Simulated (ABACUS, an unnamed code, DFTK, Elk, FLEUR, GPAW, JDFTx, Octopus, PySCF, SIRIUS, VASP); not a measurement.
AgCl: programs and potentials compared

```
CELL_PARAMETERS angstrom
0.00000 2.73500 2.73500
2.73500 0.00000 2.73500
2.73500 2.73500 0.00000
ATOMIC_POSITIONS crystal
Ag 0.00000 0.00000 0.00000
Cl 0.50000 0.50000 0.50000
```

Alike in all runs: functional PBE; k mesh 8 × 8 × 8; occupations fermi-dirac, width 0.05 eV; no spin polarisation; no spin-orbit coupling. Pressure is positive in compression and, in plane waves, holds the error of the finite cutoff, which the unnamed code's Pulay term estimates and takes out.

```tsv
program and potentials	plane-wave cutoff (eV)	notes	band gap (eV)	pressure (GPa)
Octopus, pseudodojo_pbe (PseudoDojo 0.5, PBE)	-	13 valence electrons an atom on average	0.91	-
PySCF, DZVP-MOLOPT-SR/GTH-PBE (potentials made for PBE)	-	atomic basis; 9 valence electrons an atom on average	0.88	-
unnamed code, all-electron LAPW, scalar-relativistic	-	-	0.91	3.93
unnamed code, unnamed-code PAW (earlier soft set)	420	13 valence electrons an atom on average; Pulay term of +0.05 GPa included	0.91	3.97
SIRIUS, all-electron FP-LAPW, apw+lo standard	-	-	0.90	-
ABACUS, PseudoDojo NC SR 0.4.1 PBE standard, plane waves	1116	13 valence electrons an atom on average	0.91	3.82
Elk, all-electron APW+lo, large basis	-	-	0.90	-
FLEUR, all-electron, FLAPW	-	-	0.91	-
GPAW, GPAW PAW data sets (gpaw-data 1.2.1)	600	12 valence electrons an atom on average	?	?
JDFTx, PseudoDojo-SR-PBE-0.5-standard	1116	13 valence electrons an atom on average	0.91	3.83
VASP, PBE PAW files Ag, Cl, 520 eV	520	9 valence electrons an atom on average	0.90	3.77
DFTK, PseudoDojo SR PBE 0.4.1 standard (PBE)	1116	13 valence electrons an atom on average	0.91	3.85
```

Estimate from the other rows what the run with GPAW, GPAW PAW data sets (gpaw-data 1.2.1) gave.

Band gap 0.88 eV; pressure 3.99 GPa. The other rows, which needn't bracket it: band gap 0.88 to 0.91; pressure 3.77 to 3.97.

Time and hardware: PBE single point in the unnamed code (2 runs), 1.2 to 3.1 s each on one thread. The times give a sense of scale. The hosts were shared, and the unnamed code was a development build.
